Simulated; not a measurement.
# SrCu2As2 (I4/mmm): a series of runs

One crystal, SrCu2As2, is run at these levels: PBEsol, RPBE; tasks: relaxation of cell and atoms.

Everything below comes from runs of the program. Logs are shortened: lines on timing, memory, paths and dates and some standing lists are left out, and cuts for length are marked.

### 1 The structure

Symmetry: I4/mmm, No. 139, tetragonal system. Conventional cell: a = 4.186 Å, b = 4.186 Å, c = 10.822 Å, α = 90.00°, β = 90.00°, γ = 90.00°. Sr (site symmetry 4/mmm) is surrounded by 8 As at 3.28 Å and 8 Cu at 3.42 Å. As (site symmetry 4mm) has 4 Cu at 2.46 Å and 1 As at 2.81 Å as nearest neighbours. Cu (site symmetry -4m2) has 4 As at 2.46 Å as nearest neighbours.

The cell is a database's computed one.

### 2 Relaxation of cell and atoms, PBEsol

input.yaml

```yaml
crystal:
  lattice:
    - [-2.0927710512, 2.0927710512, 5.4109301917]
    - [2.0927710512, -2.0927710512, 5.4109301917]
    - [2.0927710512, 2.0927710512, -5.4109301917]
  atoms:
    - { symbol: Sr, position: [0.0, 0.0, 0.0] }
    - { symbol: As, position: [0.37026857, 0.37026857, 0.0] }
    - { symbol: As, position: [0.62973143, 0.62973143, 0.0] }
    - { symbol: Cu, position: [0.75, 0.25, 0.5] }
    - { symbol: Cu, position: [0.25, 0.75, 0.5] }
hamiltonian:
  xc: pbesol
  pseudopotentials: { kind: paw }
kpoints:
  mp_grid: { grid: [7, 7, 7] }
scf:
  occupations: { method: fermi_dirac, width: 0.05 }
output:
  forces: true
  stress: true
  eigenvalues: true
relax:
  f_tol: 0.01
  max_steps: 40
  cell: { stress_tol: 0.05 }
```

Potentials or basis: built-in PAW.

Launch:

```console
dft run input.yaml --threads 2 --pin off --max-ram 5632MiB --backend cpu --events-out ev --progress --plain --runs-dir out
```

Output:

```text
Warning: RAYON_NUM_THREADS=2 ignored (pool sized by the plan → 2); use --threads N
basis.fft_grid_basis auto: the FFT boxes are laid along the combinations [[1, 0, 1], [0, 1, 1], [0, 0, 1]] of the cell's own vectors, 4.186, 4.186 and 6.167 Å long. The dense box has 30×30×45 points. Along the cell's own vectors, as sized, it would have 45×45×45, 2.25 times as many. Of the 16 symmetry operations that the crystal satisfies within crystal.symmetry.tolerance (time reversal apart; of a slab, those that keep its plane) the dense box along the cell's own vectors carries 16, and the one as laid loses 12 of those. basis.fft_grid_basis: typed keeps the cell's own vectors: state it where this run's energies or levels are differenced outside the engine with another run's, or held beside a run that keeps those vectors.
Engine: dft, aarch64-unknown-linux-gnu
Pseudopotentials: kind: paw
Pseudopotential: Sr, paw, valence charge 10, recommended cutoff 420 eV (normal), Sr.paw
Pseudopotential: As, paw, valence charge 15, recommended cutoff 420 eV (normal), As.paw
Pseudopotential: Cu, paw, valence charge 19, recommended cutoff 420 eV (normal), Cu.paw
Functional definition: PBEsol
  exchange = pbesol_x
  correlation = pbesol_c
Crystal: 5 atoms, lattice volume = 94.793 Å³
Basis set: ecut = 420 eV, 1831 PW (Γ), FFT grids on a1+a3, a2+a3, a3, exchange–correlation on 60×60×90 points (8 copies of the dense FFT grid, shifted against one another)
Bands: 47, of which v1, the nominal top of the filled ones, is band 39 counted from 1 (38 counted from 0)
Symmetry: 16 space group operations
Space group: I4/mmm (ITA 139), of the structure as read, at distance tolerance 4.6e-5 Å
k-points: 40 of 343
Non-local potential: Sr, projectors of the file, l = 0: 3, l = 1: 2, l = 2: 2
Non-local potential: As, projectors of the file, l = 0: 2, l = 1: 2, l = 2: 3, l = 3: 1
Non-local potential: Cu, projectors of the file, l = 0: 3, l = 1: 2, l = 2: 3, l = 3: 1
PAW form: soft (Blöchl's): semilocal exchange-correlation on the pseudo side does not see the compensation charge
PAW frozen core: Sr, regenerated for the run's functional, and the local potential with it (the file was generated under x = pbe(κ = 0.804, μ = 0.2195149727645171), c = pbe(β = 0.06672455060314922))
PAW frozen core: As, regenerated for the run's functional, and the local potential with it (the file was generated under x = pbe(κ = 0.804, μ = 0.2195149727645171), c = pbe(β = 0.06672455060314922))
PAW frozen core: Cu, regenerated for the run's functional, and the local potential with it (the file was generated under x = pbe(κ = 0.804, μ = 0.2195149727645171), c = pbe(β = 0.06672455060314922))
PAW one-centre angular grid: Sr, 110 points (default); XC on 64 Gauss nodes
PAW one-centre angular grid: As, 590 points (default); XC on 64 Gauss nodes
PAW one-centre angular grid: Cu, 590 points (default); XC on 64 Gauss nodes
Initial density: superposition of atomic densities (neutral atoms: chi_scale 0, normalization atom), corrected by the library's trained network
Initial wavefunctions: pseudopotential atomic-orbital guess
[... 104 lines left out ...]
  E_xc         = -508.808490
  E_vxc        = -553.167188  (∫ρ·V_xc dr)
  E_paw        = -9488.357963  (= ΣΔE_a)
  E_vpaw       = -487.778006  (= ΣTr[D̂ρ^β])
  E_aug_tail   = 0.000467  (compensation charges beyond the density's cutoff)
  E_ewald      = -8978.116569
  E_core_change = 2.479609  (= ΣΔE_core)
  E_smearing   = -0.016964  (= −TS)
  E_closure    = -0.000000  (closes the sum)
  Σ components = -26298.491639   (vs F -26298.491639, Δ=0.00e0)
--- Forces (eV/Å), atoms counted from 1 ---
  atom   1  Sr    -0.00000000     0.00000000     0.00000000
  atom   2  As     0.00000000     0.00000000    -0.00038879
  atom   3  As     0.00000000     0.00000000     0.00038879
  atom   4  Cu     0.00000000    -0.00000000     0.00000000
  atom   5  Cu     0.00000000    -0.00000000     0.00000000
  max |Σ_I F_I| component: 3.04e-18 eV/Å
--- Stress (GPa, compression-positive) ---
       -0.000730       0.000000      -0.000000
        0.000000      -0.000730       0.000000
       -0.000000      -0.000000       0.001326
  P = ⅓ Tr σ = -0.0000 GPa (-0.000 kbar)
--- Band table (eV; the first three rows and the last of 40) ---
  k-point 0: bands = ["-100.1154", "-100.1140", "-57.6502", "-57.6502", "-57.6499", "-57.6479", "-57.6391", "-57.6391", "-23.0829", "-23.0592", "-23.0592", "-23.0521", "-23.0507", "-23.0507", "-22.9928", "-22.9925", "-22.9874", "-22.9856", "-22.5254", "-4.6694", "-4.5763", "-4.5763", "-0.2608", "2.1905", "6.3267", "8.2562", "8.2562", "8.5852", "8.6945", "9.0278", "9.0278", "9.5042", "9.6252", "9.7366", "10.1383", "10.4209", "10.4209", "12.7113", "12.7113", "13.0573", "14.6868", "14.7695", "14.9343", "16.8907", "17.0653", "17.7459", "18.5436"]
  k-point 1: bands = ["-100.1152", "-100.1141", "-57.6504", "-57.6497", "-57.6481", "-57.6479", "-57.6414", "-57.6389", "-23.0828", "-23.0600", "-23.0592", "-23.0519", "-23.0508", "-23.0505", "-22.9925", "-22.9922", "-22.9876", "-22.9858", "-22.5209", "-4.6521", "-4.6421", "-4.6106", "0.0245", "2.1414", "6.5585", "7.9311", "8.3234", "8.5223", "8.6600", "8.7980", "9.1489", "9.4722", "9.5870", "9.6422", "9.6915", "10.2329", "10.5153", "11.6334", "11.7347", "14.7141", "14.8500", "15.5637", "16.1630", "16.5775", "17.5983", "17.9741", "18.3991"]
  k-point 2: bands = ["-100.1150", "-100.1144", "-57.6509", "-57.6493", "-57.6485", "-57.6465", "-57.6428", "-57.6385", "-23.0825", "-23.0611", "-23.0593", "-23.0516", "-23.0511", "-23.0501", "-22.9921", "-22.9914", "-22.9889", "-22.9862", "-22.5108", "-4.7348", "-4.6873", "-4.6183", "0.5896", "2.0877", "6.6117", "7.4508", "7.8957", "8.4982", "8.7981", "8.9728", "9.3157", "9.3919", "9.4471", "9.4883", "9.5701", "9.7448", "10.4903", "10.8212", "11.1388", "13.9564", "15.4122", "15.7866", "16.2286", "16.8960", "17.8329", "18.0183", "19.1745"]
  k-point 39: bands = ["-100.1153", "-100.1141", "-57.6498", "-57.6496", "-57.6496", "-57.6480", "-57.6396", "-57.6396", "-23.0833", "-23.0606", "-23.0602", "-23.0516", "-23.0497", "-23.0496", "-22.9933", "-22.9917", "-22.9867", "-22.9865", "-22.5229", "-4.6992", "-4.6341", "-4.5712", "0.8319", "0.8329", "7.3554", "8.1376", "8.2934", "8.5870", "8.6269", "8.7530", "8.8066", "9.3967", "9.6849", "9.9111", "9.9265", "10.7276", "11.3850", "11.4370", "13.2489", "13.3756", "13.4964", "14.7286", "15.5867", "16.3104", "16.3883", "17.3337", "17.8479"]
--- Relaxed structure (6 steps of the walk, 6 accepted, 1 SCFs on fresh bases) ---
  F+E_penalty+E_count = -26298.49163944 eV   max|allowed force component| = 3.888e-4 eV/Å   (the final SCF, on the basis selected at the relaxed cell)
  cell:  # Å, volume = 92.2671 Å³
    - [-2.0536453637595433, 2.0536453637595433, 5.469354500068757]
    - [2.0536453637595433, -2.0536453637595433, 5.469354500068757]
    - [2.0536453637595433, 2.0536453637595433, -5.469354500068757]
  atoms:
    - { symbol: Sr, position: [-1.6029808318704192e-19, -1.602980831870419e-19, 1.3947954652221272e-35] }
    - { symbol: As, position: [0.37071228645257936, 0.37071228645257936, 1.948302743649662e-34] }
    - { symbol: As, position: [0.6292877135474205, 0.6292877135474205, 2.1675992026627957e-34] }
    - { symbol: Cu, position: [0.7500000000000001, 0.24999999999999992, 0.5000000000000001] }
    - { symbol: Cu, position: [0.24999999999999992, 0.7500000000000001, 0.5000000000000001] }
```

Run time: 43 s. Hardware: 2 threads of Arm Neoverse V1, shared host; peak memory 0.48 GiB.

What came out:

* Free energy: -26298.4916 eV
* Relaxed volume: 18.45 Å³/atom
* Relaxed cell: a = 6.193 Å, b = 6.193 Å, c = 6.193 Å, α = 141.26°, β = 141.26°, γ = 55.94°
* Space group after relaxing (to 0.05 Å): I4/mmm (No. 139)
* Energy gained by relaxing: 4.9 meV/atom
* Ionic steps: 7
* Pressure after relaxing: 0.0 GPa
* Band gap on the k mesh: none (metal or under the smearing width)

Step by step:
| step | energy change (eV) | largest force (eV/Å) | volume (Å³) |
| --- | --- | --- | --- |
| 1 | 0.0000 | 0.0389 | 94.79 |
| 2 | -0.0215 | 0.1140 | 92.01 |
| 3 | -0.0236 | 0.0500 | 92.09 |
| 4 | -0.0249 | 0.0036 | 92.17 |
| 5 | -0.0249 | 0.0150 | 92.27 |
| 6 | -0.0249 | 0.0005 | 92.27 |
| 7 | -0.0243 | 0.0004 | 92.27 |

Final structure:
```cif
data_structure
_symmetry_space_group_name_H-M 'P 1'
_symmetry_Int_Tables_number 1
_cell_length_a 6.1926
_cell_length_b 6.1926
_cell_length_c 6.1926
_cell_angle_alpha 141.265
_cell_angle_beta 141.265
_cell_angle_gamma 55.938
_cell_volume 92.27
loop_
_atom_site_label
_atom_site_type_symbol
_atom_site_fract_x
_atom_site_fract_y
_atom_site_fract_z
_atom_site_occupancy
Sr1 Sr 0.00000 0.00000 0.00000 1
As1 As 0.37071 0.37071 0.00000 1
As2 As 0.62929 0.62929 0.00000 1
Cu1 Cu 0.75000 0.25000 0.50000 1
Cu2 Cu 0.25000 0.75000 0.50000 1
```

Caveat: the plane-wave basis is chosen anew once the cell has moved, so the energies of steps on either side of that aren't comparable; the PAW data sets come from PBE, with cores solved anew for the run's functional, which leaves a small shift of forces and pressure.

### 3 Relaxation of cell and atoms, RPBE

input.yaml: that of step 2 with these lines changed.

```diff
@@ -12,3 +12,3 @@
 hamiltonian:
-  xc: pbesol
+  xc: rpbe
   pseudopotentials: { kind: paw }
```

Potentials or basis: built-in PAW.

Launch:

```console
dft run input.yaml --threads 2 --pin off --max-ram 5632MiB --backend cpu --events-out ev --progress --plain --runs-dir out
```

Run time: 45 s. Hardware: 2 threads of Arm Neoverse V1, shared host; peak memory 0.49 GiB.

Results (log left out):

- Free energy: -26538.2271 eV
- Relaxed volume: 20.19 Å³/atom
- Relaxed cell: a = 6.385 Å, b = 6.385 Å, c = 6.385 Å, α = 141.30°, β = 141.30°, γ = 55.88°
- Space group after relaxing (to 0.05 Å): I4/mmm (No. 139)
- Energy gained by relaxing: 17.3 meV/atom
- Ionic steps: 7
- Pressure after relaxing: 0.0 GPa
- Band gap on the k mesh: none (metal or under the smearing width)

The path:
| step | energy change (eV) | largest force (eV/Å) | volume (Å³) |
| --- | --- | --- | --- |
| 1 | 0.0000 | 0.2510 | 94.79 |
| 2 | -0.0764 | 0.2002 | 100.33 |
| 3 | -0.0837 | 0.0554 | 100.90 |
| 4 | -0.0848 | 0.0094 | 100.96 |
| 5 | -0.0849 | 0.0042 | 100.94 |
| 6 | -0.0849 | 0.0004 | 100.97 |
| 7 | -0.0865 | 0.0008 | 100.97 |

Final structure:
```
CELL_PARAMETERS angstrom
-2.11547 2.11547 5.64046
2.11547 -2.11547 5.64046
2.11547 2.11547 -5.64046
ATOMIC_POSITIONS crystal
Sr 0.00000 0.00000 0.00000
As 0.37010 0.37010 0.00000
As 0.62990 0.62990 0.00000
Cu 0.75000 0.25000 0.50000
Cu 0.25000 0.75000 0.50000
```

Levels at points of the mesh, in eV from the Fermi level:
```
           k point  band 36  band 37  band 38  band 39  band 40  band 41  band 42  band 43
(0.00, 0.00, 0.00)    -1.88    -1.88     0.11     0.11     0.82     1.80     2.14     2.15
```

Caveat: the plane-wave basis is chosen anew once the cell has moved, so the energies of steps on either side of that aren't comparable; the PAW data sets come from PBE, with cores solved anew for the run's functional, which leaves a small shift of forces and pressure.
